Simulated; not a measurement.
# CsCdF3 (Pm-3m): reference runs

Aim: a first look at CsCdF3 with PBE, on the cell as given and on a disturbed one.

Everything below comes from runs of the program. Logs are shortened: lines on timing, memory, paths and dates and some standing lists are left out, and cuts for length are marked.

**1. The structure**

It takes space group Pm-3m (No. 221, cubic). The conventional cell has a = 4.487 Å, b = 4.487 Å, c = 4.487 Å, α = 90.00°, β = 90.00°, γ = 90.00°. Cs (site symmetry m-3m) has 12 F at 3.17 Å as nearest neighbours. Cd (site symmetry m-3m) has 6 F at 2.24 Å as nearest neighbours. F (site symmetry 4/mmm) has 2 Cd at 2.24 Å as nearest neighbours.

The cell is a database's computed one.

**2. Single point, PBE**

input.yaml

```yaml
crystal:
  lattice:
    - [4.48681068, 0.0, 0.0]
    - [0.0, 4.48681068, 0.0]
    - [0.0, 0.0, 4.48681068]
  atoms:
    - { symbol: Cs, position: [0.0, 0.0, 0.0] }
    - { symbol: Cd, position: [0.5, 0.5, 0.5] }
    - { symbol: F, position: [0.5, 0.5, 0.0] }
    - { symbol: F, position: [0.5, 0.0, 0.5] }
    - { symbol: F, position: [0.0, 0.5, 0.5] }
hamiltonian:
  xc: pbe
  pseudopotentials: { kind: paw }
kpoints:
  mp_grid: { grid: [6, 6, 6] }
scf:
  occupations: { method: fermi_dirac, width: 0.05 }
output:
  forces: true
  stress: true
  eigenvalues: true
```

Potentials or basis: built-in PAW.

Run with:

```console
> dft run input.yaml --threads 2 --pin off --max-ram 5120MiB --backend cpu --events-out ev --progress --plain --runs-dir out
```

The program printed:

```text
Warning: RAYON_NUM_THREADS=2 ignored (pool sized by the plan → 2); use --threads N
Engine: dft, x86_64-unknown-linux-gnu
Pseudopotentials: kind: paw
Pseudopotential: Cs, paw, valence charge 9, recommended cutoff 420 eV (normal), Cs.paw
Pseudopotential: Cd, paw, valence charge 20, recommended cutoff 420 eV (normal), Cd.paw
Pseudopotential: F, paw, valence charge 7, recommended cutoff 420 eV (normal), F.paw
Functional definition: PBE
  parameter kappa = 0.804
  parameter beta = 0.06672455060314922
  exchange = pbe_x(kappa = kappa, mu = beta*pi^2/3)
  correlation = pbe_c(beta = beta)
Crystal: 5 atoms, lattice volume = 90.326 Å³
Basis set: ecut = 420 eV, 1791 PW (Γ), exchange–correlation on 60×60×60 points (8 copies of the dense FFT grid, shifted against one another)
Bands: 30, of which v1, the nominal top of the filled ones, is band 25 counted from 1 (24 counted from 0)
Symmetry: 48 space group operations
Space group: Pm-3m (ITA 221), of the structure as read, at distance tolerance 4.5e-5 Å
k-points: 20 of 216
Non-local potential: Cs, projectors of the file, l = 0: 3, l = 1: 2, l = 2: 2, l = 3: 2
Non-local potential: Cd, projectors of the file, l = 0: 3, l = 1: 2, l = 2: 2, l = 3: 1
Non-local potential: F, projectors of the file, l = 0: 2, l = 1: 2, l = 2: 1
PAW form: soft (Blöchl's): semilocal exchange-correlation on the pseudo side does not see the compensation charge
PAW one-centre angular grid: Cs, 194 points (default); XC on 64 Gauss nodes
PAW one-centre angular grid: Cd, 590 points (default); XC on 64 Gauss nodes
PAW one-centre angular grid: F, 110 points (default); XC on 64 Gauss nodes
Initial density: superposition of atomic densities (neutral atoms: chi_scale 0, normalization atom), corrected by the library's trained network
Initial wavefunctions: pseudopotential atomic-orbital guess
Functional: x = pbe(κ = 0.804, μ = 0.2195149727645171), c = pbe(β = 0.06672455060314922)
SCF iter   1: F=—  HF=-16354.188107 eV  |F-HF|=—  |Δ(HF+E_count)|=         —  Δρ=6.46e-4  dr2=2.08e-4  ethr=1.77e-3  ⟨swp⟩=6.3  Hψ=2575  notcnv=0
preconditioner: auto → Resta (q_TF=auto, 2.472 Å⁻¹)  ε∞=3.9  [insulator: Δε(μ)=3.372 eV  Ē_g=14.893 eV  σ=0.050 eV  W_gap=1.00  n_scr=26 (ndim 8)  ℏωp=25.3 eV  f_vac=0.048  D(μ)=0.00/eV (n_scr^D=0)  ε∞_Penn≈3.9]
SCF iter   2: F=—  HF=-16354.189723 eV  |F-HF|=—  |Δ(HF+E_count)|=   1.62e-3  Δρ=4.04e-4  dr2=1.21e-4  ethr=4.15e-7  ⟨swp⟩=2.9  Hψ=1332  notcnv=0
SCF iter   3: F=—  HF=-16354.189791 eV  |F-HF|=—  |Δ(HF+E_count)|=   6.77e-5  Δρ=1.75e-4  dr2=2.42e-5  ethr=2.42e-7  ⟨swp⟩=2.0  Hψ=775  notcnv=0
automatic band count: iteration 3 solves 29 bands in place of 30: the levels show a gap, and the empty bands left out lie too high to hold charge; the band table lists the bands solved (type scf.n_extra_bands for more)
SCF iter   4: F=—  HF=-16354.189540 eV  |F-HF|=—  |Δ(HF+E_count)|=   2.50e-4  Δρ=8.57e-5  dr2=7.30e-6  ethr=4.85e-8  ⟨swp⟩=2.0  Hψ=998  notcnv=0
SCF iter   5: F=—  HF=-16354.189548 eV  |F-HF|=—  |Δ(HF+E_count)|=   7.28e-6  Δρ=4.99e-5  dr2=1.78e-6  ethr=1.46e-8  ⟨swp⟩=2.0  Hψ=883  notcnv=0
SCF iter   6: F=—  HF=-16354.189548 eV  |F-HF|=—  |Δ(HF+E_count)|=   2.31e-8  Δρ=1.40e-5  dr2=1.67e-7  ethr=3.56e-9  ⟨swp⟩=2.2  Hψ=896  notcnv=0
SCF iter   7: F=-16354.189548 eV  HF=-16354.189548 eV  |F-HF|=1.05e-8  |Δ(HF+E_count)|=   1.50e-8  Δρ=4.67e-6  dr2=1.43e-8  ethr=2.00e-10  ⟨swp⟩=4.8  Hψ=2059  notcnv=0
SCF 1 converged in 7 iterations: F = -16354.189548 eV  dr2 = 1.43e-8
SCF converged after 7 iterations
Free energy (F): -16354.189548 eV
Harris-Foulkes:  -16354.189548 eV  (|F-HF|=1.05e-8)
Internal energy: -16354.189548 eV  (E = F + TS)
E sigma→0 (E₀):  -16354.189548 eV
Fermi energy:    6.589588 eV
--- Per-component energies (eV) ---
  E_band       = -586.840398
  E_kinetic    = 1268.473420
  E_local      = -6245.841019  (includes V_loc(G=0)·N_el)
  E_nonlocal   = 287.454319
  E_hartree    = 2761.335655
  E_xc         = -591.106529
  E_vxc        = -655.686254  (∫ρ·V_xc dr)
  E_paw        = -9754.561776  (= ΣΔE_a)
  E_vpaw       = -763.912849  (= ΣTr[D̂ρ^β])
  E_aug_tail   = 0.006193  (compensation charges beyond the density's cutoff)
  E_ewald      = -4079.949810
  E_smearing   = -0.000000  (= −TS)
  E_closure    = 0.000000  (closes the sum)
  Σ components = -16354.189548   (vs F -16354.189548, Δ=0.00e0)
--- Forces (eV/Å), atoms counted from 1 ---
  atom   1  Cs    -0.00000000     0.00000000     0.00000000
  atom   2  Cd     0.00000000    -0.00000000     0.00000000
  atom   3  F      0.00000000     0.00000000     0.00000000
  atom   4  F      0.00000000    -0.00000000     0.00000000
  atom   5  F      0.00000000     0.00000000    -0.00000000
  max |Σ_I F_I| component: 2.50e-28 eV/Å
--- Stress (GPa, compression-positive) ---
        2.638319       0.000000       0.000000
        0.000000       2.638319       0.000000
       -0.000000       0.000000       2.638319
  P = ⅓ Tr σ = 2.6383 GPa (26.383 kbar)
--- Band table (eV; the first three rows and the last of 20) ---
  k-point 0: bands = ["-94.1412", "-55.2514", "-55.2514", "-55.2514", "-15.7121", "-15.3801", "-15.3801", "-13.1791", "-0.2917", "-0.2917", "-0.2917", "-0.1828", "-0.1828", "-0.1828", "0.1883", "0.1883", "2.1557", "2.1557", "2.1557", "3.3874", "3.3874", "3.3874", "3.7251", "3.7251", "3.7251", "8.2060", "12.3972", "12.3972", "14.7207"]
  k-point 1: bands = ["-94.1412", "-55.2514", "-55.2514", "-55.2514", "-15.6819", "-15.3851", "-15.3795", "-13.1897", "-0.4189", "-0.4113", "-0.4113", "-0.1821", "-0.1050", "-0.0342", "-0.0342", "0.1885", "2.1297", "2.1297", "2.5032", "3.3504", "3.3927", "3.3927", "3.5523", "3.7022", "3.7022", "8.6814", "12.5860", "12.7190", "14.6890"]
  k-point 2: bands = ["-94.1412", "-55.2515", "-55.2514", "-55.2514", "-15.6109", "-15.4055", "-15.3783", "-13.2107", "-0.9119", "-0.5261", "-0.5261", "-0.2193", "-0.1806", "0.1523", "0.1523", "0.1891", "2.0539", "2.0539", "2.9231", "3.2783", "3.2894", "3.3844", "3.3844", "3.6865", "3.6865", "9.7938", "12.8650", "12.9962", "14.6991"]
  k-point 19: bands = ["-94.1412", "-55.2515", "-55.2515", "-55.2515", "-15.3967", "-15.3967", "-15.3967", "-13.2017", "-1.3023", "-1.3023", "-1.1435", "-1.1435", "-1.1435", "0.1479", "0.1479", "0.1479", "0.2580", "3.7774", "3.7774", "3.7774", "3.8046", "3.8046", "3.8046", "4.8318", "4.8318", "12.0702", "12.0702", "12.0702", "13.1917"]
```

Wall time 1.8 s (2 threads of Intel Xeon at 2.70GHz, shared host); peak memory 0.4 GiB.

What came out:

```
Free energy            : -16354.1895 eV
Pressure               : 2.6 GPa
Band gap on the k mesh : 3.37 eV, indirect (least direct gap 4.48 eV)
```

Caveat: the pressure holds a Pulay correction of +0.4 GPa for the finite cutoff; spin-orbit coupling is left out, which moves the levels of the heavy elements. A k mesh can miss the band edges.

**3. Single point, PBE (atoms moved at random, drawn with an rms of 0.05 Å)**

input.yaml

```yaml
crystal:
  lattice:
    - [4.48681068, 0.0, 0.0]
    - [0.0, 4.48681068, 0.0]
    - [0.0, 0.0, 4.48681068]
  atoms:
    - { symbol: Cs, position: [-0.002735, 0.000885, -0.000923] }
    - { symbol: Cd, position: [0.495798, 0.49417, 0.510254] }
    - { symbol: F, position: [0.501778, 0.502876, -0.007678] }
    - { symbol: F, position: [0.496893, 0.001665, 0.487586] }
    - { symbol: F, position: [0.018542, 0.507602, 0.508982] }
hamiltonian:
  xc: pbe
  pseudopotentials: { kind: paw }
kpoints:
  mp_grid: { grid: [6, 6, 6] }
scf:
  occupations: { method: fermi_dirac, width: 0.05 }
output:
  forces: true
  stress: true
  eigenvalues: true
```

Potentials or basis: built-in PAW.

Run with:

```console
> dft run input.yaml --threads 2 --pin off --max-ram 5120MiB --backend cpu --events-out ev --progress --plain --runs-dir out
```

Run time: 13 s. Hardware: 2 threads of Intel Xeon at 2.70GHz, shared host; peak memory 0.52 GiB.

It converged, with:

- Free energy: -16354.1170 eV
- Pressure: 3.2 GPa
- Largest force: 0.946 eV/Å
- Band gap on the k mesh: 3.37 eV, indirect (least direct gap 4.48 eV)

Forces in eV/Å, atoms in the order of the input:
```
Cs   0.015 -0.014  0.042
Cd   0.705  0.232 -0.587
F    0.072 -0.009  0.597
F    0.090 -0.184  0.021
F   -0.882 -0.025 -0.074
```

Stress tensor (GPa, compression positive):
```
 3.61 -0.08  0.06
-0.08  2.76  0.08
 0.06  0.08  3.28
```

Levels at points of the mesh, in eV from the valence-band top:
| k point | band 21 | band 22 | band 23 | band 24 | band 25 | band 26 | band 27 | band 28 | band 29 |
| --- | --- | --- | --- | --- | --- | --- | --- | --- | --- |
| (0.00, 0.00, 0.00) | -1.46 | -1.46 | -1.13 | -1.12 | -1.12 | 3.37 | 7.54 | 7.54 | 9.85 |
| (0.00, 0.00, -0.50) | -1.56 | -1.47 | -1.39 | -1.17 | -1.16 | 5.75 | 7.56 | 8.36 | 9.73 |
| (0.00, -0.50, 0.00) | -1.61 | -1.47 | -1.39 | -1.16 | -1.15 | 5.75 | 7.56 | 8.36 | 9.74 |
| (0.00, -0.50, -0.50) | -1.40 | -1.28 | -1.28 | -1.09 | -0.03 | 6.47 | 9.01 | 9.71 | 9.73 |
| (-0.50, 0.00, 0.00) | -1.53 | -1.47 | -1.45 | -1.17 | -1.17 | 5.74 | 7.57 | 8.36 | 9.73 |
| (-0.50, 0.00, -0.50) | -1.41 | -1.27 | -1.25 | -1.10 | 0.00 | 6.46 | 8.99 | 9.70 | 9.71 |
| (-0.50, -0.50, 0.00) | -1.41 | -1.28 | -1.28 | -1.09 | -0.01 | 6.46 | 8.98 | 9.68 | 9.72 |
| (-0.50, -0.50, -0.50) | -1.06 | -1.05 | -1.05 | -0.03 | 0.00 | 7.17 | 7.22 | 7.24 | 8.37 |

Caveat: the pressure holds a Pulay correction of +0.4 GPa for the finite cutoff; spin-orbit coupling is left out, which moves the levels of the heavy elements. A k mesh can miss the band edges.
